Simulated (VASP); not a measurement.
Runs of VASP 6.6.1 on GeI2. The structure is trigonal, space group P-3m1 (No. 164). Conventional cell: a = 4.214 Å, b = 4.214 Å, c = 6.856 Å, α = 90.00°, β = 90.00°, γ = 120.00°. Ge (site symmetry -3m) has 6 I at 3.00 Å as nearest neighbours. I (site symmetry 3m) has 3 Ge at 3.00 Å as nearest neighbours. 

```csv
task,potentials or basis,cell,k mesh,cutoff (eV),dipole correction,gap on the mesh (eV),pressure (GPa)
single point,"VASP PAW PBE potentials, release 64 (Ge_d, I)","P-3m1, 35.14 Å³/atom",9 × 9 × 4,520,no,1.93,0.0
single point,"VASP PAW PBE potentials, release 64 (I, Ge_d)","P-3m1, 169.25 Å³/atom",9 × 9 × 1,520,yes,(a),-
relaxation of cell and atoms,"VASP PAW PBE potentials, release 64 (Ge_d, I)",relaxed,9 × 9 × 4,600,no,1.93,0.0
single point,"VASP PAW PBE potentials, release 64 (I, Ge_d)","P-3m1, 169.39 Å³/atom",9 × 9 × 1,520,yes,2.14,-
```

Alike in all rows: level PBE+D3(BJ); no spin polarisation; smearing gaussian 0.02 eV.

Problem. Fill in the values left out.

Solution. (a) 2.13.

Caveats: spin-orbit coupling is left out, which moves the levels of the heavy elements; an odd mesh through Γ misses points on the zone boundary, where band edges often lie (some runs).

A k mesh can miss the band edges, and the runs leave out spin-orbit coupling on Ge, I.

Wall-clock times with 3 atoms in the input: PBE+D3(BJ) single point (3 runs), 33 s to 2.1 min each; PBE+D3(BJ) cell relaxation, 8.3 min. They ran on one MPI rank of Intel Xeon 6975P-C (Granite Rapids). Launch command: `mpirun -np 1 vasp_std > vasp.out`. The times give a sense of scale, and aren't a controlled comparison. The hosts were shared with other jobs, which can slow a run.
